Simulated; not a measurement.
Relaxed bulk AlCo, space group Pm-3m (No. 221):

```cif
data_structure
_symmetry_space_group_name_H-M 'Pm-3m'
_symmetry_Int_Tables_number 221
_cell_length_a 2.8226
_cell_length_b 2.8226
_cell_length_c 2.8226
_cell_angle_alpha 90.000
_cell_angle_beta 90.000
_cell_angle_gamma 90.000
_cell_volume 22.49
loop_
_atom_site_label
_atom_site_type_symbol
_atom_site_symmetry_multiplicity
_atom_site_Wyckoff_symbol
_atom_site_fract_x
_atom_site_fract_y
_atom_site_fract_z
_atom_site_occupancy
Al1 Al 1 a 0.00000 0.00000 0.00000 1
Co1 Co 1 b 0.50000 0.50000 0.50000 1
```

Level of theory: DFT PBEsol, scalar-relativistic, plane waves, PAW. Cutoff 420 eV, k spacing 0.19 to 0.25 Å⁻¹, dipole correction; no spin polarisation.

Slabs with different planes and terminations (top/bottom plane) are cut from it in 1×1 cells and relaxed. Each holds whole formula units counted by Al and an excess Δn of Co (negative: a deficit); ΔE is its energy over those formula units in the bulk and the excess in the standard state of Co. The formation energy of AlCo is -1.231 eV a formula unit (uncorrected), so Δμ(Co) runs from -1.231 eV to 0 if no other compound intervenes.

```csv
slab,A (Å²),Δn(Co),ΔE (eV)
"(100) Al/Al, Al4Co3",7.97,-1.00,2.742
"(100) Al/Co, Al4Co4",7.97,0,3.307
```

Question: Work out each slab's surface energy at the Co-rich and Co-poor ends.

Answer: γ = [ΔE − Δn·Δμ(Co)]/(2A) × 16.02 J/m² per eV/Å², the mean of both faces:

| slab | Co-rich (J/m²) | Co-poor (J/m²) |
| --- | --- | --- |
| (100) Al/Al, Al4Co3 | 2.76 | 1.52 |
| (100) Al/Co, Al4Co4 | 3.32 | 3.32 |

Question: Does the lowest surface change with the conditions?

Answer: No: among these slabs (100) Al/Al, Al4Co3 is lowest at both ends, and since each γ is a straight line in Δμ, throughout the range.

Only the planes named were cut, so another facet can lie lower still. Reconstructions in larger cells weren't sought.

Spin polarisation was left out, and a magnetic state may lie lower.

Timing: 8 of the runs behind this took 0.42 s to 5.1 min of wall time each (median 44 s), on 1 to 4 threads of Arm Neoverse V1 or Intel Xeon at 2.5 GHz (Skylake/Cascade Lake), where recorded. Of these: PBEsol cell relaxation (2 atoms), 3 s on 4 threads; PBEsol single point (3 runs, 2 to 8 atoms), 4.9 to 81 s each on one thread; PBEsol relaxation (2 runs, 7 to 8 atoms), 3 to 5.1 min each on one thread. This isn't a like-for-like benchmark. Some hosts were shared, so the times are rough. The program was a development build.
